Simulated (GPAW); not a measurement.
Runs of GPAW 26.7.0 on HfS2. It takes space group P-3m1 (No. 164, trigonal). Conventional cell: a = 3.640 Å, b = 3.640 Å, c = 6.056 Å, α = 90.00°, β = 90.00°, γ = 120.00°. Hf (site symmetry -3m) has 6 S at 2.54 Å as nearest neighbours. Around S (site symmetry 3m) lie 3 Hf at 2.54 Å. The cell is a database's computed one.

| task | level | potentials or basis | spin | cell | k mesh | cutoff (eV) | smearing | maxiter | optimizer | fmax | max steps | band path | gap on the mesh (eV) | pressure (GPa) | relaxed volume (Å³/atom) | largest force (eV/Å) |
| --- | --- | --- | --- | --- | --- | --- | --- | --- | --- | --- | --- | --- | --- | --- | --- | --- |
| single point | PBE | GPAW PAW data sets (gpaw-data 1.2.1), pw | off | as given | 7 × 7 × 4 | 450 | fermi-dirac 0.05 eV | 120 | - | - | - | - | 1.24 | 2.0 | - | (a) |
| relaxation of cell and atoms | BP86+D3(BJ) | PAW data sets generated in the run's folder for this functional, pw | off | relaxed | 6 × 6 × 3 | 600 | fermi-dirac 0.05 eV | 150 | LBFGS | 0.02 eV/Å | 60 | - | (d) | 0.0 | 20.01 | - |
| relaxation of cell and atoms | PBEint | PAW data sets generated in the run's folder for this functional, pw | off | relaxed | 6 × 6 × 3 | 600 | fermi-dirac 0.05 eV | 150 | FIRE | 0.02 eV/Å | 40 | - | 1.12 | 0.0 | (c) | 0.01 |
| single point | PBEsol | PAW data sets generated in the run's folder for this functional, pw | off | as given | 8 × 8 × 5 | 600 | fermi-dirac 0.05 eV | 150 | - | - | - | - | 1.12 | -1.3 | - | 0.02 |
| band structure | MS2 | GPAW PAW data sets (gpaw-data 1.2.1), pw | SOC, no magnetisation | as given | 6 × 6 × 3 | 600 | fermi-dirac 0.05 eV | 150 | - | - | - | GMKGALHA,LM,KH | 1.44 | (b) | - | 0.03 |
| dielectric tensor | PBE | GPAW PAW data sets (gpaw-data 1.2.1), pw | off | as given | 7 × 7 × 4 | 450 | fermi-dirac 0.001 eV | 150 | - | - | - | - | 1.24 | - | - | - |
| relaxation of cell and atoms | BLYP | PAW data sets generated in the run's folder for this functional, pw | off | relaxed | 6 × 6 × 3 | 600 | fermi-dirac 0.05 eV | 150 | BFGS | 0.05 eV/Å | 100 | - | 1.49 | 0.2 | 29.82 | 0.02 |

Question: Estimate the missing entries.

Answer: (a) 0.24; (b) 0.1; (c) 23.97; (d) 0.49.

Caveats: spin-orbit coupling is left out, which moves the levels of the heavy elements (some runs); an odd mesh through Γ misses points on the zone boundary, where band edges often lie (some runs); this functional lacks dispersion, which binds the layers, so the pressure and a relaxed spacing across them are unreliable (some runs); the real-space grid changes only in steps as the cell moves (some runs); the cutoff is short for stress and forces, so pressures can be off by a GPa or more (some runs); spin-orbit coupling was added after a scalar SCF, so levels and gaps hold it while energy, forces, pressure and moments don't (some runs); this program's spin-orbit splittings come out too wide for heavy elements (some runs).

A k mesh can miss the band edges, and rows without SOC leave out spin-orbit coupling on Hf.

Cost: 7 timed runs behind this (inputs of 3 atoms) needed 17 s to 19 min of wall time each (median 2.4 min), on one thread of various Arm Neoverse and Intel Xeon processors. For example: PBE single point, 17 s; PBEsol single point, 49 s; BP86+D3(BJ) cell relaxation, 73 s; BLYP cell relaxation, 2.4 min; MS2 band structure, 2.5 min; PBEint cell relaxation, 4.5 min. This isn't a like-for-like benchmark. The hosts were shared with other jobs, which can slow a run.
